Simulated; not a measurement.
**⁴³Ca fingerprints of the forms of Ca3SiO5**

The numbers come from a DFT calculation (r2SCAN, plane waves and PAW, scalar-relativistic, 500 eV cutoff). Q(⁴³Ca) = -40.80 mb, I = 7/2. The cells come from the Materials Project (computed, not necessarily observed phases), with the atoms as given. Calculated pressures reach 4 GPa in size and forces 0.5 eV/Å in them. Spin–orbit coupling is left out.

(1) Rank the structures by their largest ⁴³Ca |C_Q|, smallest first.
A.
Ca3SiO5
Space group P6_3mc (No. 186); a = 7.2509, c = 5.5578 Å, γ = 120.00°.

```
site  Wyckoff  site symmetry       x       y       z
  Ca       6c            .m.  0.8490  0.6979  0.2657
  Si       2b            3m.  0.6667  0.3333  0.7356
  O9       6c            .m.  0.7907  0.5814  0.8356
 O10       2a            3m.  0.0000  0.0000  0.0244
 O13       2b            3m.  0.6667  0.3333  0.4346
```
B.
Ca3SiO5
```cif
data_Ca3SiO5
_symmetry_space_group_name_H-M 'R3m:H'
_symmetry_Int_Tables_number 160
_cell_length_a 7.1798
_cell_length_b 7.1798
_cell_length_c 25.4651
_cell_angle_alpha 90.000
_cell_angle_beta 90.000
_cell_angle_gamma 120.000
loop_
_atom_site_label
_atom_site_type_symbol
_atom_site_symmetry_multiplicity
_atom_site_Wyckoff_symbol
_atom_site_fract_x
_atom_site_fract_y
_atom_site_fract_z
Ca1 Ca 9 b 0.8332 0.1668 0.6648
Ca3 Ca 9 b 0.6992 0.8496 0.5545
Ca4 Ca 9 b 0.8497 0.6993 0.4425
Si10 Si 3 a 0.0000 0.0000 0.7786
Si11 Si 3 a 0.0000 0.0000 0.9926
Si12 Si 3 a 0.0000 0.0000 0.2137
O13 O 3 a 0.0000 0.0000 0.9271
O14 O 9 b 0.4184 0.2092 0.5699
O15 O 9 b 0.2078 0.7922 0.4657
O16 O 3 a 0.0000 0.0000 0.7143
O19 O 9 b 0.4163 0.2081 0.3481
O20 O 3 a 0.0000 0.0000 0.1479
O23 O 3 a 0.0000 0.0000 0.4997
O25 O 3 a 0.0000 0.0000 0.6140
O26 O 3 a 0.0000 0.0000 0.3842
```

Answers

(1) A (2.60 MHz), B (3.12 MHz).

Timing: of two timed runs behind this (inputs of 18 to 27 atoms), the shorter needed 75 s of wall time and the longer 3.2 min, on one thread of Arm Neoverse V1 or Arm Neoverse V2. Launch command: `dft run input.yaml --threads 1 --pin off --max-ram 2560MiB --backend cpu --events-out ev --progress --plain --runs-dir out`. The hosts were shared, and the program was a development build.
